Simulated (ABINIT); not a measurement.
# HfTe2 (P-3m1) in ABINIT: further runs

Aim: see how the results for HfTe2 move with the level of theory and the settings. Levels: LDA, rPW86PBE, SOGGA. Tasks: equation of state, band structure.

Program: ABINIT 10.8.3 (patched build). These are calculated values, not measurements. Logs are shortened: lines on timing, memory, paths and dates and some standing lists are left out, and cuts for length are marked. The log counts tension as positive stress, the text compression.

## (1) The structure

Symmetry: P-3m1, No. 164, trigonal system. The conventional cell has a = 3.992 Å, b = 3.992 Å, c = 7.032 Å, α = 90.00°, β = 90.00°, γ = 120.00°. Hf (site symmetry -3m) is surrounded by 6 Te at 2.89 Å. Te (site symmetry 3m) has 3 Hf at 2.89 Å as nearest neighbours.

The cell is a database's computed one.

## (2) Equation of state, LDA

The input, run.abi:

```
# Datasets: one volume each
ndtset 7
getwfk -1
scalecart1 3*0.9795861087
scalecart2 3*0.9864848297
scalecart3 3*0.9932883884
scalecart4 3*1.0000000000
scalecart5 3*1.0066227096
scalecart6 3*1.0131594038
scalecart7 3*1.0196128224

# Pseudopotentials
pp_dirpath "./"
pseudos "Hf.LDA_PW-JTH.xml, Te.LDA_PW-JTH.xml"

# Structure
acell 7.5445428678 7.5445428679 13.2892395309
rprim
     1.0000000000     0.0000000000     0.0000000000
    -0.5000000000     0.8660254038     0.0000000000
     0.0000000000     0.0000000000     1.0000000000
ntypat 2
znucl 72 52
natom 3
typat 1 2 2
xred
     0.0000000000     0.0000000000     0.0000000000
     0.6666666667     0.3333333333     0.7526993500
     0.3333333333     0.6666666667     0.2473006500

# Plane-wave basis
ecut 326.536635 eV
pawecutdg 24.0

# k points
kptopt 1
ngkpt 8 8 4
nshiftk 1
shiftk 0.0 0.0 0.0

# Exchange and correlation
ixc 7

# Bands and occupations
nband 16
occopt 3
tsmear 0.05 eV

# SCF cycle
nstep 100
tolvrs 1.0e-9

# Output
iomode 3
prtwf 1
prtden 0
prteig 0
prtebands 0
```

Potentials or basis: JTH PAW LDA v2.0.

Launch:

```bash
> abinit run.abi > log 2>&1
```

run.abo:

```text
.Version 10.8.3 of ABINIT
 DATASET    1 : space group P-3 m 1 (#164); Bravais hP (primitive hexag.)
================================================================================
 Values of the parameters that define the memory need for DATASET  1.
     intxc =       0    ionmov =       0      iscf =      17    lmnmax =      18
     lnmax =       6     mgfft =      45  mpssoang =       3    mqgrid =    3001
     natom =       3  nloc_mem =       2    nspden =       1   nspinor =       1
    nsppol =       1      nsym =      12    n1xccc =       1    ntypat =       2
    occopt =       3   xclevel =       1
       mpw =        1230          nfft =       25920          nkpt =          35
 PAW method is used; the additional fine FFT grid is defined by:
   mgfftf=        60    nfftf =     77760
================================================================================
================================================================================
[... 71 lines left out ...]
 DATASET    7 : space group P-3 m 1 (#164); Bravais hP (primitive hexag.)
================================================================================
 Values of the parameters that define the memory need for DATASET  7.
     intxc =       0    ionmov =       0      iscf =      17    lmnmax =      18
     lnmax =       6     mgfft =      45  mpssoang =       3    mqgrid =    3001
     natom =       3  nloc_mem =       2    nspden =       1   nspinor =       1
    nsppol =       1      nsym =      12    n1xccc =       1    ntypat =       2
    occopt =       3   xclevel =       1
       mpw =        1404          nfft =       25920          nkpt =          35
 PAW method is used; the additional fine FFT grid is defined by:
   mgfftf=        60    nfftf =     77760
================================================================================
================================================================================

--------------------------------------------------------------------------------
------------- Echo of variables that govern the present computation ------------
--------------------------------------------------------------------------------
 -outvars: echo values of preprocessed input variables --------
            acell      7.5445428678E+00  7.5445428679E+00  1.3289239531E+01 Bohr
              amu      1.78490000E+02  1.27600000E+02
             ecut      1.20000000E+01 Hartree
           getwfk          -1
              ixc           7
           jdtset        1    2    3    4    5    6    7
         kptrlatt        8    0    0      0    8    0      0    0    4
          kptrlen1     5.20718178E+01
          kptrlen2     5.24385328E+01
          kptrlen3     5.28001893E+01
          kptrlen4     5.31569581E+01
          kptrlen5     5.35090012E+01
          kptrlen6     5.38564720E+01
          kptrlen7     5.41995161E+01
            natom           3
            nband          16
           ndtset           7
            ngfft          24      24      45
          ngfftdg          36      36      60
             nkpt          35
            nstep         100
             nsym          12
           ntypat           2
           occopt           3
        pawecutdg      2.40000000E+01 Hartree
           prtden           0
        prtebands           0
           prteig           0
            rprim1     9.7958610870E-01  0.0000000000E+00  0.0000000000E+00
                      -4.8979305435E-01  8.4834645534E-01  0.0000000000E+00
                       0.0000000000E+00  0.0000000000E+00  9.7958610870E-01
            rprim2     9.8648482970E-01  0.0000000000E+00  0.0000000000E+00
                      -4.9324241485E-01  8.5432092298E-01  0.0000000000E+00
                       0.0000000000E+00  0.0000000000E+00  9.8648482970E-01
            rprim3     9.9328838840E-01  0.0000000000E+00  0.0000000000E+00
                      -4.9664419420E-01  8.6021297765E-01  0.0000000000E+00
                       0.0000000000E+00  0.0000000000E+00  9.9328838840E-01
            rprim4     1.0000000000E+00  0.0000000000E+00  0.0000000000E+00
                      -5.0000000000E-01  8.6602540380E-01  0.0000000000E+00
                       0.0000000000E+00  0.0000000000E+00  1.0000000000E+00
            rprim5     1.0066227096E+00  0.0000000000E+00  0.0000000000E+00
                      -5.0331135480E-01  8.7176083856E-01  0.0000000000E+00
                       0.0000000000E+00  0.0000000000E+00  1.0066227096E+00
            rprim6     1.0131594038E+00  0.0000000000E+00  0.0000000000E+00
                      -5.0657970190E-01  8.7742178179E-01  0.0000000000E+00
                       0.0000000000E+00  0.0000000000E+00  1.0131594038E+00
            rprim7     1.0196128224E+00  0.0000000000E+00  0.0000000000E+00
                      -5.0980641120E-01  8.8301060624E-01  0.0000000000E+00
                       0.0000000000E+00  0.0000000000E+00  1.0196128224E+00
          spgroup         164
           tolvrs      1.00000000E-09
           tsmear      1.83746611E-03 Hartree
            typat      1  2  2
           useylm           1
           xangst1     0.0000000000E+00  0.0000000000E+00  0.0000000000E+00
                       1.9554498635E+00  1.1289795051E+00  5.1851989083E+00
                      -1.7279682953E-11  2.2579590102E+00  1.7036059091E+00
           xangst2     0.0000000000E+00  0.0000000000E+00  0.0000000000E+00
                       1.9692210908E+00  1.1369303269E+00  5.2217155966E+00
                      -1.7400898852E-11  2.2738606539E+00  1.7156035290E+00
           xangst3     0.0000000000E+00  0.0000000000E+00  0.0000000000E+00
                       1.9828023552E+00  1.1447714736E+00  5.2577285666E+00
                      -1.7520795903E-11  2.2895429472E+00  1.7274356515E+00
           xangst4     0.0000000000E+00  0.0000000000E+00  0.0000000000E+00
                       1.9962000748E+00  1.1525066506E+00  5.2932548372E+00
                      -1.7639629021E-11  2.3050133012E+00  1.7391078680E+00
           xangst5     0.0000000000E+00  0.0000000000E+00  0.0000000000E+00
                       2.0094203282E+00  1.1601393674E+00  5.3283105268E+00
                      -1.7756660451E-11  2.3202787349E+00  1.7506254744E+00
           xangst6     0.0000000000E+00  0.0000000000E+00  0.0000000000E+00
                       2.0224688776E+00  1.1676729510E+00  5.3629109150E+00
                      -1.7871811860E-11  2.3353459020E+00  1.7619934907E+00
           xangst7     0.0000000000E+00  0.0000000000E+00  0.0000000000E+00
                       2.0353511923E+00  1.1751105588E+00  5.3970705042E+00
                      -1.7985083247E-11  2.3502211177E+00  1.7732166818E+00
            xcart1     0.0000000000E+00  0.0000000000E+00  0.0000000000E+00
                       3.6952646949E+00  2.1334620664E+00  9.7986058451E+00
                      -3.2653868323E-11  4.2669241328E+00  3.2193485946E+00
            xcart2     0.0000000000E+00  0.0000000000E+00  0.0000000000E+00
                       3.7212885430E+00  2.1484869421E+00  9.8676123850E+00
                      -3.2882933175E-11  4.2969738843E+00  3.2420208105E+00
            xcart3     0.0000000000E+00  0.0000000000E+00  0.0000000000E+00
                       3.7469534132E+00  2.1633045618E+00  9.9356670353E+00
                      -3.3109505765E-11  4.3266091236E+00  3.2643802815E+00
            xcart4     0.0000000000E+00  0.0000000000E+00  0.0000000000E+00
                       3.7722714339E+00  2.1779219279E+00  1.0002801957E+01
                      -3.3334067812E-11  4.3558438558E+00  3.2864375740E+00
            xcart5     0.0000000000E+00  0.0000000000E+00  0.0000000000E+00
                       3.7972540921E+00  2.1923456723E+00  1.0069047609E+01
                      -3.3555225163E-11  4.3846913447E+00  3.3082026957E+00
            xcart6     0.0000000000E+00  0.0000000000E+00  0.0000000000E+00
                       3.8219122769E+00  2.2065820820E+00  1.0134432867E+01
                      -3.3772829789E-11  4.4131641640E+00  3.3296851331E+00
            xcart7     0.0000000000E+00  0.0000000000E+00  0.0000000000E+00
                       3.8462563236E+00  2.2206371239E+00  1.0198985135E+01
                      -3.3986881689E-11  4.4412742477E+00  3.3508938905E+00
             xred      0.0000000000E+00  0.0000000000E+00  0.0000000000E+00
                       6.6666666667E-01  3.3333333333E-01  7.5269935000E-01
                       3.3333333333E-01  6.6666666667E-01  2.4730065000E-01
            znucl       72.00000   52.00000

================================================================================

 chkinp: Checking input parameters for consistency, jdtset=   1.

 chkinp: Checking input parameters for consistency, jdtset=   2.

 chkinp: Checking input parameters for consistency, jdtset=   3.

 chkinp: Checking input parameters for consistency, jdtset=   4.
[... 31 lines left out ...]
 getcut: wavevector=  0.0000  0.0000  0.0000  ngfft=  24  24  45
         ecut(hartree)=     12.000   => boxcut(ratio)=   2.08248

 Fine grid specifications (used for densities):

 getcut: wavevector=  0.0000  0.0000  0.0000  ngfft=  36  36  60
         ecut(hartree)=     24.000   => boxcut(ratio)=   2.08996

--- Pseudopotential description ------------------------------------------------
- pspini: atom type   1  psp file is ./Hf.LDA_PW-JTH.xml
 Pseudopotential format is: paw10
 basis_size (lnmax)=  6 (lmn_size= 18), orbitals=   0   0   1   1   2   2
 Spheres core radius: rc_sph= 2.41119446
 Shapefunction is SIN type: shapef(r)=[sin(pi*r/rshp)/(pi*r/rshp)]**2
 Radius for shape functions =  2.41119446
 Compensation charge density is not taken into account in XC energy/potential

- pspini: atom type   2  psp file is ./Te.LDA_PW-JTH.xml
 Pseudopotential format is: paw10
 basis_size (lnmax)=  4 (lmn_size=  8), orbitals=   0   0   1   1
 Spheres core radius: rc_sph= 2.31107438
 Shapefunction is SIN type: shapef(r)=[sin(pi*r/rshp)/(pi*r/rshp)]**2
 Radius for shape functions =  2.10488624
 Compensation charge density is not taken into account in XC energy/potential

   7.42829656E+03                                ecore*ucvol(ha*bohr**3)
--------------------------------------------------------------------------------

[... 7 lines left out ...]

     iter   Etot(hartree)      deltaE(h)  residm     nres2
 ETOT  1  -66.523816712696    -6.652E+01 2.796E+00 1.118E+00
 ETOT  2  -67.227454512754    -7.036E-01 4.971E-02 3.581E-01
 ETOT  3  -67.223692453661     3.762E-03 1.136E-02 5.634E-02
 ETOT  4  -67.223399104729     2.933E-04 4.711E-03 1.197E-02
 ETOT  5  -67.223277704024     1.214E-04 2.437E-03 9.937E-04
 ETOT  6  -67.223270899386     6.805E-06 1.649E-03 2.028E-04
 ETOT  7  -67.223267724555     3.175E-06 1.045E-03 2.578E-05
 ETOT  8  -67.223267662878     6.168E-08 6.522E-04 3.172E-06
 ETOT  9  -67.223267682982    -2.010E-08 5.033E-04 2.603E-07
 ETOT 10  -67.223267683670    -6.881E-10 3.818E-04 3.554E-08
 ETOT 11  -67.223267683726    -5.558E-11 3.191E-04 8.172E-09
[... 1277 lines left out ...]
 Cartesian components of stress tensor (hartree/bohr^3)
  sigma(1 1)=  2.40140974E-04  sigma(3 2)=  0.00000000E+00
  sigma(2 2)=  2.40140973E-04  sigma(3 1)=  0.00000000E+00
  sigma(3 3)=  2.11910834E-04  sigma(2 1)=  1.19731252E-13

-Cartesian components of stress tensor (GPa)         [Pressure= -6.7883E+00 GPa]
- sigma(1 1)=  7.06519138E+00  sigma(3 2)=  0.00000000E+00
- sigma(2 2)=  7.06519135E+00  sigma(3 1)=  0.00000000E+00
- sigma(3 3)=  6.23463197E+00  sigma(2 1)=  3.52261505E-09

== END DATASET(S) ==============================================================
================================================================================

 -outvars: echo values of variables after computation  --------
            acell      7.5445428678E+00  7.5445428679E+00  1.3289239531E+01 Bohr
           etotal1    -6.7223267684E+01
           etotal2    -6.7222955703E+01
           etotal3    -6.7222051725E+01
           etotal4    -6.7220634376E+01
           etotal5    -6.7218742717E+01
           etotal6    -6.7216439992E+01
           etotal7    -6.7213748067E+01
            fcart1    -9.7156602498E-29  5.6093390603E-29 -5.7824115866E-19
                       3.4004810874E-28  1.4023347651E-28 -8.5029840526E-03
                      -2.4289150625E-28 -1.9632686712E-28  8.5029840526E-03
            fcart2    -4.8238581735E-29  8.3551674447E-29 -0.0000000000E+00
                       3.8590865388E-28 -5.0131004668E-28 -3.8564497448E-03
                      -3.3767007215E-28  4.1775837223E-28  3.8564497448E-03
            fcart3    -4.7908170118E-29 -1.3829897457E-28 -0.0000000000E+00
                      -1.9163268047E-28  2.7659794913E-28  4.5667710632E-04
                       2.3954085059E-28 -1.3829897456E-28 -4.5667710632E-04
            fcart4    -4.2827966179E-28 -1.3737076557E-28 -0.0000000000E+00
                       5.7103954905E-28 -3.8463814358E-28  4.4871147738E-03
                      -1.4275988726E-28  5.2200890914E-28 -4.4871147738E-03
            fcart5     9.4547100188E-29 -1.6376038123E-28 -0.0000000000E+00
                      -4.7273550094E-29  9.0068209675E-28  8.1979974279E-03
                      -4.7273550094E-29 -7.3692171553E-28 -8.1979974279E-03
[... 44 lines left out ...]
           xangst2     0.0000000000E+00  0.0000000000E+00  0.0000000000E+00
                       1.9692210908E+00  1.1369303269E+00  5.2217155966E+00
                      -1.7400898852E-11  2.2738606539E+00  1.7156035290E+00
           xangst3     0.0000000000E+00  0.0000000000E+00  0.0000000000E+00
                       1.9828023552E+00  1.1447714736E+00  5.2577285666E+00
                      -1.7520795903E-11  2.2895429472E+00  1.7274356515E+00
           xangst4     0.0000000000E+00  0.0000000000E+00  0.0000000000E+00
                       1.9962000748E+00  1.1525066506E+00  5.2932548372E+00
                      -1.7639629021E-11  2.3050133012E+00  1.7391078680E+00
           xangst5     0.0000000000E+00  0.0000000000E+00  0.0000000000E+00
                       2.0094203282E+00  1.1601393674E+00  5.3283105268E+00
                      -1.7756660451E-11  2.3202787349E+00  1.7506254744E+00
           xangst6     0.0000000000E+00  0.0000000000E+00  0.0000000000E+00
                       2.0224688776E+00  1.1676729510E+00  5.3629109150E+00
                      -1.7871811860E-11  2.3353459020E+00  1.7619934907E+00
           xangst7     0.0000000000E+00  0.0000000000E+00  0.0000000000E+00
                       2.0353511923E+00  1.1751105588E+00  5.3970705042E+00
                      -1.7985083247E-11  2.3502211177E+00  1.7732166818E+00
             xred      0.0000000000E+00  0.0000000000E+00  0.0000000000E+00
                       6.6666666667E-01  3.3333333333E-01  7.5269935000E-01
                       3.3333333333E-01  6.6666666667E-01  2.4730065000E-01
 Calculation completed.
```

Wall time 2.3 min (1 thread of Arm Neoverse V1, shared host); peak memory 0.13 GiB.

Results:

```yaml
Equilibrium_volume: "30.41 Å³/atom (rough: see the caveat)"
Bulk_modulus_at_fixed_shape_and_positions: 68 GPa (rough)
```

Energy against volume, from the lowest point:
| volume (Å³/atom) | energy (meV/atom) |
| --- | --- |
| 30.416 | 0.00 |
| 31.063 | 2.83 |
| 31.711 | 11.03 |
| 32.358 | 23.89 |
| 33.005 | 41.04 |
| 33.652 | 61.93 |
| 34.299 | 86.35 |

Caveat: the cutoff is too short for stress, so the log's stress isn't used; pressures at fixed basis lie under the slope of the energies; the minimum lies near or beyond the end of the volumes run; the cell was scaled at fixed shape and fractional positions, which overstates the stiffness of a crystal with free parameters, most of all of layers and chains. The run has no spin-orbit coupling, so splittings on Hf, Te are missing.

(Continued in part 2 of 2.)
